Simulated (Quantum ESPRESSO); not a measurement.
## SiRu: equation of state with PBE

Crystal: SiRu.

```
Ru Si
1.0
     2.91612    0.00000    0.00000
     0.00000    2.91612    0.00000
     0.00000    0.00000    2.91612
Ru Si
1 1
Direct
  0.00000 0.00000 0.00000
  0.50000 0.50000 0.50000
```

The cell comes from a database or a generator and needn't be the stable form of this composition.

```
Program             : Quantum ESPRESSO 7.5
Task                : equation of state
Functional          : PBE
Potentials or basis : SSSP 1.3 efficiency PBE
Cutoff              : 816 eV
Density cutoff      : 5987 eV
k mesh              : 9 × 9 × 9
Occupations         : fermi-dirac, width 0.05 eV
Spin                : no spin polarisation
```

* Equilibrium volume: 12.66 Å³/atom
* Bulk modulus: 259 GPa
* Pressure derivative of the bulk modulus: 4.3

Energy against volume, from the lowest point:
| volume (Å³/atom) | energy (meV/atom) |
| --- | --- |
| 11.655 | 73.83 |
| 11.903 | 40.26 |
| 12.151 | 17.43 |
| 12.399 | 4.32 |
| 12.647 | 0.00 |
| 12.895 | 3.55 |
| 13.143 | 14.16 |

All runs of the series together: 97 s on 1 thread of Arm Neoverse V1, on a shared host.
